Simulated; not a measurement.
Ta2O5:

```
CELL_PARAMETERS angstrom
3.67700 0.00000 0.00000
0.00000 3.89700 0.00000
0.00000 0.00000 6.21700
ATOMIC_POSITIONS crystal
Ta 0.00000 0.00000 0.00000
Ta 0.50000 0.00000 0.50000
O 0.00000 0.50000 0.00000
O 0.50000 0.00000 0.00000
O 0.50000 0.50000 0.50000
O 0.00000 0.00000 0.68100
O 0.00000 0.00000 0.31900
```

```yaml
Program: an electronic-structure code
Task: relaxation of cell and atoms
Functional: BLYP
Dispersion: D4
Potentials_or_basis: built-in PAW
Cutoff: "420 eV (not typed: the program's choice for these potentials)"
k_mesh: 7 × 7 × 5
Occupations: fermi-dirac, width 0.05 eV
Spin: no spin polarisation
```

At the start: volume 12.73 Å³/atom.

Where does the relaxation end?

It ends after 9 steps and the volume is 13.40 Å³/atom (+5.3 %); space group Pmmm (No. 47, to 0.05 Å).

The path:
```tsv
step	energy change (eV)	largest force (eV/Å)	volume (Å³)
1	0.0000	0.7921	89.09
2	-0.1991	0.6455	93.80
3	-0.2145	0.0480	93.48
4	-0.2166	0.0027	93.39
5	-0.2165	0.0006	93.43
6	-0.2505	0.0005	93.43
7	-0.2500	0.0029	93.75
8	-0.2498	0.0000	93.78
9	-0.2515	0.0000	93.78
```

Final structure:
```xyz
7
Lattice="3.6947 0.0000 0.0000 0.0000 3.8866 0.0000 0.0000 0.0000 6.5306" Properties=species:S:1:pos:R:3 pbc="T T T"
Ta    0.0000    0.0000    0.0000
Ta    1.8474    0.0000    3.2653
O     0.0000    1.9433    0.0000
O     1.8474    0.0000    0.0000
O     1.8474    1.9433    3.2653
O     0.0000    0.0000    4.4411
O     0.0000    0.0000    2.0895
```

Caveat: the plane-wave basis is chosen anew once the cell has moved, so the energies of steps on either side of that aren't comparable; the pressure holds a Pulay correction of +0.8 GPa for the finite cutoff; the PAW data sets come from PBE, with cores solved anew for the run's functional, which leaves a small shift of forces and pressure.

Cost: the BLYP+D4 cell relaxation behind this (7 atoms in its input) took 26 s of wall time on 4 threads of Arm Neoverse V2, with a peak memory of 0.47 GiB. The command was `dft run input.yaml --threads 4 --pin off --max-ram 11264MiB --backend cpu --events-out ev --progress --plain --runs-dir out`. The host was shared, so the time is rough. The program was a development build.
